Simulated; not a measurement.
Field gradients of Ga₂S₃O₁₂ from run to run

Cell of run 1: a computed structure from the Materials Project (it need not be an observed phase), atoms as given.

Space group R-3:H (No. 148); a = 8.0806, c = 21.9442 Å, γ = 120.00°.

```csv
site,Wyckoff,site symmetry,x,y,z
Ga1,6c,3.,0.0000,0.0000,0.1438
Ga3,6c,3.,0.0000,0.0000,0.3494
S,18f,1,0.0418,0.3770,0.4160
O11,18f,1,0.1372,0.4601,0.4739
O17,18f,1,0.7726,0.8573,0.7015
O23,18f,1,0.0852,0.2263,0.4003
O29,18f,1,0.8354,0.2949,0.4228
```

One atom of each set is listed; the run and its k-mesh use a cell of 34 atoms with edges of 8.68, 8.68, 8.68 Å.

All runs are DFT with the program (plane waves and PAW, scalar-relativistic unless spin–orbit coupling is named, Γ-centred meshes, Fermi–Dirac smearing where given) in this cell.

Run 1: PBE, atoms as given; 420 eV, 3×3×3 k-points, smearing 0.02 eV.
Run 2: r2SCAN, atoms as given; 500 eV, 3×3×3 k-points, smearing 0.02 eV.
Run 3: PBE, atoms as given; 350 eV, 3×3×3 k-points, smearing 0.02 eV; this cutoff lies below the one recommended for these PAW files.

Q: What does each run give, and what moves the gradients most?

A: 

| run | O11 V_zz (η) | O17 V_zz (η) | O23 V_zz (η) | O29 V_zz (η) |
| --- | --- | --- | --- | --- |
| 1 | 15.25 (0.10) | 14.44 (0.21) | 14.95 (0.19) | 14.37 (0.32) |
| 2 | 15.54 (0.11) | 14.80 (0.20) | 15.31 (0.18) | 14.73 (0.32) |
| 3 | 15.01 (0.10) | 14.22 (0.21) | 14.73 (0.19) | 14.16 (0.32) |

V_zz in 10²¹ V/m²; 4 of the 7 sets of like atoms are followed. Against run 1, the gradient tensors on these sites move by at most 0.44 in run 2 (O17), 0.24 in run 3 (O11). Taken one at a time, the functional (r2SCAN with its higher cutoff) moves the tensors on these sites by up to 0.44 (largest principal value of the change, on O17), the cutoff by 0.24 (O11).

In runs 1, 2, 3 the atoms aren't at the calculated equilibrium (largest force 0.96, 0.39, 0.97 eV/Å). The cell isn't the equilibrium one in runs 1, 3 (calculated pressure 8, 8 GPa), and the entry's cell may itself be off.

Cost: 3 timed runs behind this (inputs of 34 atoms) needed 23 to 57 s of wall time each, on one thread of Intel Xeon 6975P-C (Granite Rapids). Launch command: `dft run input.yaml --threads 1 --pin off --max-ram 2560MiB --backend cpu --events-out ev --progress --plain --runs-dir out`. The hosts were shared, and the program was a development build.
